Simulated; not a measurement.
# Levels of theory for Ba3Nb2CdO9 (P-3m1)

All numbers come from a PAW code. The values are computed, non-magnetic, and not measurements.

The cell is a 15-atom cell of Ba3Nb2CdO9 (P-3m1) from a materials database; cell and atoms were relaxed with r2SCAN. It is trigonal, P-3m1 (No. 164); conventional cell a = 5.891 Å, c = 7.272 Å, 14.57 Å³ an atom. Ba is surrounded by 12 O at 2.91–2.95 Å; Ba is surrounded by 12 O at 2.95–3.03 Å; Nb is surrounded by 6 O at 1.91–2.10 Å; Cd is surrounded by 6 O at 2.25 Å; O is surrounded by 1 Nb at 1.91 Å and 1 Cd at 2.25 Å and 4 Ba at 2.91–3.03 Å; O is surrounded by 2 Nb at 2.10 Å and 4 Ba at 2.95–2.96 Å.

Gaps on the r2SCAN cell, each the least over its mesh and the special points:
```csv
level,k mesh,gap (eV),kind,edges,least direct gap (eV)
PBE,6×6×4,3.09,indirect,A → Γ,3.20
PBE+SOC,6×6×4,3.06,indirect,A → Γ,3.17
r2SCAN,6×6×4,3.50,indirect,A → Γ,3.61
HSE06,6×6×2,4.49,indirect,A → Γ,4.62
PBE0,6×6×2,5.24,indirect,A → Γ,5.38
```
PBE: smearing of 0.02 eV; the others have fixed occupations.
Wave cutoffs: 420 eV, 500 eV (r2SCAN).

The HSE06 gap is indirect, 4.49 eV (A to Γ), below the direct gap of 4.62 eV at A. Spin-orbit coupling changes the PBE gap by -0.03 eV, to 3.06 eV.

r2SCAN covers 29 % of the step from PBE to HSE06. Spin-orbit coupling moves the least or the direct gap by up to 0.03 eV, so it can be left out where a tenth of an eV counts. All these functionals give a gap of the same kind, indirect.

r2SCAN (ground state on 6×6×4): ε∞: 4.66 along x and y, 4.52 along z. Born charges, averaged over directions: Ba +2.73 to +2.79, Nb +6.88, Cd +3.00, O -3.03 to -2.66 e. The program notes that the ground state's band table doesn't vouch for all the bands that the response reads.

Only the levels marked +SOC include spin-orbit coupling.

The meshes of the hybrids are coarse, so their gaps aren't converged to the digits shown.

Timing: 8 timed runs behind this (inputs of 15 atoms) took 4.4 s to 2.3 min of wall time each (median 11 s), on one NVIDIA H100 GPU, with 2 threads of AMD EPYC 7R13 (Zen 3). Among them: r2SCAN single point, 4.4 s; PBE band structure, 4.5 s; PBE relaxation, 9.7 s; r2SCAN relaxation, 13 s; HSE06 single point, 2.3 min; PBE0 single point, 2.3 min. This isn't a like-for-like benchmark. The hosts were shared, and the program was a development build.
